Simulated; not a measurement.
NaBi:

```
CELL_PARAMETERS angstrom
3.40520 0.00000 0.00000
0.00000 3.40520 0.00000
0.00000 0.00000 4.86714
ATOMIC_POSITIONS crystal
Bi 0.00000 0.00000 0.00000
Na 0.50000 0.50000 0.50000
```

The cell is a database's computed one.

Below is the output of the program for this cell. Logs are shortened: lines on timing, memory, paths and dates and some standing lists are left out, and cuts for length are marked.

```text
Warning: RAYON_NUM_THREADS=1 ignored (pool sized by the plan → 1); use --threads N
LAPW: plane waves up to 6.536 Å⁻¹, error target 1.0e-3 eV per atom; small_component_spin mean_spin; Na in spheres of 1.703 Å, 9 of its electrons in bands, Dirac shells []; Bi in spheres of 1.703 Å, 37 of its electrons in bands, Dirac shells [] (how accurate: hamiltonian.pseudopotentials.lapw.basis_error, Limitations)
Engine: dft, aarch64-unknown-linux-gnu
Pseudopotentials: kind: all_electron
Pseudopotential: Bi, LAPW, valence charge 37, lapw/all_electron/scalar/gaussian/Bi, Koelling and Harmon's equation, gaussian nucleus
Pseudopotential: Na, LAPW, valence charge 9, lapw/all_electron/scalar/gaussian/Na, Koelling and Harmon's equation, gaussian nucleus
Functional definition: PBE
  parameter kappa = 0.804
  parameter beta = 0.06672455060314922
  exchange = pbe_x(kappa = kappa, mu = beta*pi^2/3)
  correlation = pbe_c(beta = beta)
Crystal: 2 atoms, lattice volume = 56.436 Å³
Basis set: ecut = 162.75549976090502 eV, 263 PW (Γ), exchange–correlation at level 2
Bands: 28, of which v1, the nominal top of the filled ones, is band 23 counted from 1 (22 counted from 0)
Symmetry: 16 space group operations
Space group: P4/mmm (ITA 123), of the structure as read, at distance tolerance 3.8e-5 Å
k-points: 60 of 384
Non-local potential: Bi, projectors of the file, none
Non-local potential: Na, projectors of the file, none
Initial density: superposition of atomic densities (chi_scale 0.1, normalization cell, long waves kept (reshape's long-wave potential 0.00 eV rms))
Initial wavefunctions: plane waves of lowest kinetic energy (no species holds an atomic orbital)
Functional: x = pbe(κ = 0.804, μ = 0.2195149727645171), c = pbe(β = 0.06672455060314922)
iter 1 solved again at ethr=1.50e-4 eV; its pass at ethr=1.00e-1 eV (dr2=6.91e-2 eV) is discarded
SCF iter   1: F=—  HF=-590126.705761 eV  |F-HF|=—  |Δ(HF+E_count)|=         —  Δρ=7.72e-3  dr2=6.93e-2  ethr=1.50e-4  ⟨swp⟩=3.0  Hψ=10896  notcnv=0
preconditioner: auto → LDOS  [insulator: Δε(μ)=0.109 eV  Ē_g=10.083 eV  σ=0.017 eV  W_gap=0.56  n_scr=20 (ndim 8)  ℏωp=12.1 eV  f_vac=0.037  D(μ)=2.73/eV (n_scr^D=28)  ε∞_Penn≈2.4  β→1.0]
iter 2 solved again at ethr=9.48e-6 eV; its pass at ethr=1.50e-4 eV (dr2=4.36e-3 eV) is discarded
SCF iter   2: F=—  HF=-590126.680225 eV  |F-HF|=—  |Δ(HF+E_count)|=   2.55e-2  Δρ=2.39e-3  dr2=4.36e-3  ethr=9.48e-6  ⟨swp⟩=2.0  Hψ=8687  notcnv=0  defer=1
SCF iter   3: F=—  HF=-590126.678732 eV  |F-HF|=—  |Δ(HF+E_count)|=   1.49e-3  Δρ=1.17e-3  dr2=1.44e-3  ethr=9.48e-6  ⟨swp⟩=3.0  Hψ=5335  notcnv=0
SCF iter   4: F=—  HF=-590126.675921 eV  |F-HF|=—  |Δ(HF+E_count)|=         —  Δρ=7.33e-4  dr2=5.40e-4  ethr=3.13e-6  ⟨swp⟩=2.0  Hψ=4922  notcnv=0
the basis was enlarged: its passes take 174.2 KiB over the memory plan, 1 of 1 planned eigensolver slots
SCF iter   5: F=—  HF=-590126.675819 eV  |F-HF|=—  |Δ(HF+E_count)|=   1.02e-4  Δρ=2.83e-4  dr2=9.14e-5  ethr=1.17e-6  ⟨swp⟩=2.0  Hψ=4939  notcnv=0
SCF iter   6: F=—  HF=-590126.675786 eV  |F-HF|=—  |Δ(HF+E_count)|=   3.24e-5  Δρ=9.69e-5  dr2=8.50e-6  ethr=1.99e-7  ⟨swp⟩=2.0  Hψ=4927  notcnv=0
SCF iter   7: F=—  HF=-590126.675785 eV  |F-HF|=—  |Δ(HF+E_count)|=   1.55e-6  Δρ=3.99e-5  dr2=5.07e-7  ethr=1.85e-8  ⟨swp⟩=2.9  Hψ=4996  notcnv=0
SCF iter   8: F=-590126.675786 eV  HF=-590126.675786 eV  |F-HF|=9.90e-8  |Δ(HF+E_count)|=   1.27e-6  Δρ=1.21e-5  dr2=3.57e-8  ethr=1.10e-9  ⟨swp⟩=3.0  Hψ=5092  notcnv=0
SCF 1 converged in 8 iterations: F = -590126.675786 eV  dr2 = 3.57e-8
SCF converged after 8 iterations
Free energy (F): -590126.675786 eV
Harris-Foulkes:  -590126.675786 eV  (|F-HF|=9.90e-8)
Internal energy: -590126.675391 eV  (E = F + TS)
E sigma→0 (E₀):  -590126.675589 eV
Entropy (-TS):   -0.000395 eV (-0.197 meV/atom)
Fermi energy:    9.868638 eV
--- Per-component energies (eV) ---
  E_band       = -2973.341514
  E_kinetic    = 682458.287509
  E_xc         = -11197.414142
  E_electrostatic = -1261387.548758  (all electrons and nuclei)
  E_smearing   = -0.000395  (= −TS)
  E_closure    = 0.000000  (closes the sum)
  E_atoms      = -590120.877270  (free atoms, spherical and without spin; not in F)
  Σ components = -590126.675786   (vs F -590126.675786, Δ=0.00e0)
  Basis errors (estimates in eV, not in F): energy 1.5e-4 per atom: plane waves 1.1e-4 (5.4e-5 summed), levels above the bands 0.0e0, relativity 5.9e-9, radial functions 4.4e-5, core shells 1.1e-9; eigenvalues (radial functions only) 4.7e-6; not estimated: angular momenta, meshes, grids; target (lapw.basis_error) 1.0e-3; muffin-tin radii Na 1.703 Å, Bi 1.703 Å
--- Forces (eV/Å), atoms counted from 1 ---
  atom   1  Bi     0.00000000     0.00000000     0.00000000
  atom   2  Na    -0.00000000     0.00000000     0.00000000
  max |Σ_I F_I| component: 4.93e-31 eV/Å
--- Stress (GPa, compression-positive) ---
        0.962631       0.000000       0.000000
        0.000000       0.962631       0.000000
        0.000000       0.000000       0.631066
  P = ⅓ Tr σ = 0.8521 GPa (8.521 kbar)
--- Band table (eV; the first three rows and the last of 60) ---
  k-point 0: bands = ["-142.9354", "-138.0916", "-138.0916", "-138.0653", "-138.0643", "-138.0480", "-138.0480", "-138.0423", "-81.2122", "-81.2122", "-81.1297", "-42.6261", "-14.5409", "-14.5328", "-14.5328", "-12.7420", "-12.5549", "-12.5416", "-12.5000", "-12.5000", "-1.9772", "7.9355", "10.3867", "12.8977", "12.8977", "16.1720", "16.7032", "21.2559"]
  k-point 1: bands = ["-142.9354", "-138.0916", "-138.0916", "-138.0653", "-138.0643", "-138.0480", "-138.0480", "-138.0423", "-81.2122", "-81.2122", "-81.1297", "-42.6261", "-14.5416", "-14.5330", "-14.5330", "-12.7419", "-12.5539", "-12.5415", "-12.4999", "-12.4999", "-1.9328", "7.0792", "11.7062", "12.9391", "12.9391", "16.2732", "16.8462", "20.3593"]
  k-point 2: bands = ["-142.9354", "-138.0916", "-138.0916", "-138.0653", "-138.0643", "-138.0480", "-138.0480", "-138.0423", "-81.2122", "-81.2122", "-81.1297", "-42.6261", "-14.5430", "-14.5333", "-14.5333", "-12.7419", "-12.5520", "-12.5415", "-12.4997", "-12.4997", "-1.8398", "6.0962", "13.0257", "13.0257", "14.0633", "16.4989", "17.2743", "19.0556"]
  k-point 59: bands = ["-142.9354", "-138.0916", "-138.0916", "-138.0653", "-138.0643", "-138.0480", "-138.0480", "-138.0423", "-81.2135", "-81.2135", "-81.1296", "-42.6216", "-14.5774", "-14.5774", "-14.5322", "-12.6597", "-12.5539", "-12.5539", "-12.4537", "-12.4440", "1.2216", "7.6082", "7.6082", "9.7333", "12.9923", "13.4933", "13.4933", "15.5811"]
```

Q: What input gives this log?

A: Single point with PBE, no spin polarisation. The files as run (others can give the same):

input.yaml
```yaml
crystal:
  lattice:
    - [3.40520362, 0.0, 0.0]
    - [0.0, 3.40520362, 0.0]
    - [0.0, 0.0, 4.86713862]
  atoms:
    - { symbol: Bi, position: [0.0, 0.0, 0.0] }
    - { symbol: Na, position: [0.5, 0.5, 0.5] }
kpoints:
  mp_grid: { grid: [8, 8, 6] }
scf:
  occupations: { method: gaussian, width: 0.017 }
hamiltonian:
  xc: pbe
  pseudopotentials: { kind: all_electron, lapw: { basis_error: 0.001 } }
output:
  forces: true
  stress: true
  eigenvalues: true
```

Potentials or basis: all-electron LAPW, scalar-relativistic.
Launch:
```sh
$ dft run input.yaml --threads 1 --pin off --max-ram 3072MiB --backend cpu --events-out ev --progress --plain --runs-dir out
```

Caveat: spin-orbit coupling is left out, which moves the levels of the heavy elements.

Cost: the PBE single point behind this (2 atoms in its input) needed 13 s of wall time on one thread of Arm Neoverse V2, with a peak memory of 0.36 GiB. The host was shared, so the time is rough. The program was a development build.
